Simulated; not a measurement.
Runs of the program on CuCl2. It takes space group P4/mmm (No. 123, tetragonal). The conventional cell has a = 4.521 Å, b = 4.521 Å, c = 4.318 Å, α = 90.00°, β = 90.00°, γ = 90.00°. Around Cu (site symmetry 4/mmm) lie 4 Cl at 2.26 Å. Around Cl (site symmetry mmm) lie 2 Cu at 2.26 Å. Measurements of this composition are mostly on another form, of space group No. 12.

```csv
task,level,potentials or basis,U,cell,k mesh,cutoff (eV),points for each segment of the path,hubbard projectors,double counting,mesh quality,gap on the mesh (eV),pressure (GPa),relaxed volume (Å³/atom)
relaxation of cell and atoms,PBEsol,built-in PAW,-,relaxed,6 × 6 × 6,420,-,-,-,not flagged,none,0.0,(a)
density of states,PBEsol,built-in PAW,-,as given,6 × 6 × 6,420,-,-,-,not flagged,none,-1.6,-
band structure,HSE06,built-in PAW,-,as given,4 × 4 × 4,420,4,-,-,coarse,none,-,-
single point,PBEsol,JTH PAW,-,as given,6 × 6 × 6,1350,-,-,-,not flagged,none,-1.6,-
relaxation of cell and atoms,PBEsol+U,built-in PAW,Cu d U = 3 eV,relaxed,6 × 6 × 6,420,-,ortho-atomic (the default),fll (the default),not flagged,none,0.0,30.14
relaxation of cell and atoms,PBEsol+U,built-in PAW,Cu d U = 4 eV,relaxed,6 × 6 × 6,420,-,ortho-atomic (the default),fll (the default),not flagged,none,0.0,30.21
relaxation of cell and atoms,PBEsol+U,built-in PAW,Cu d U = 6 eV,relaxed,6 × 6 × 6,420,-,ortho-atomic (the default),fll (the default),not flagged,none,0.0,28.94
```

Alike in all rows: no spin polarisation; smearing fermi-dirac 0.05 eV.

Estimate the missing entries.

(a) 30.19.

Caveats: some runs use coarse meshes; this functional lacks dispersion, which binds the layers, so the pressure and a relaxed spacing across them are unreliable; an odd number of electrons without spin polarisation forces a metal; a magnetic or distorted state may lie lower; the run has no spin polarisation; the PAW data sets come from PBE, with cores solved anew for the run's functional, which leaves a small shift of forces and pressure (some runs); the plane-wave basis is chosen anew once the cell has moved, so the energies of steps on either side of that aren't comparable (some runs); semilocal functionals often make such compounds metallic where correlation or magnetic order opens a gap, which also shifts bond lengths (some runs).

A k mesh can miss the band edges.

A gap of «none» marks a metal or a gap under the smearing width.

Not every run made on this cell is shown here.

Timing: 7 timed runs behind this (inputs of 3 atoms) took 8.5 to 59 s of wall time each (median 33 s), on 2 threads of various AMD EPYC and Intel Xeon processors, plus one NVIDIA H100 GPU for one of the runs. Of these: PBEsol single point, 27 s on 2 threads; HSE06 band structure, 33 s on one NVIDIA H100 GPU, with 2 threads; PBEsol cell relaxation, 46 s on 2 threads; PBEsol+U cell relaxation (3 runs), 24 to 59 s each on 2 threads. Launch command of the longest: `dft run input.yaml --threads 2 --pin off --max-ram 5632MiB --backend cpu --events-out ev --progress --plain --runs-dir out`. This isn't a like-for-like benchmark. The hosts were shared, and the program was a development build.
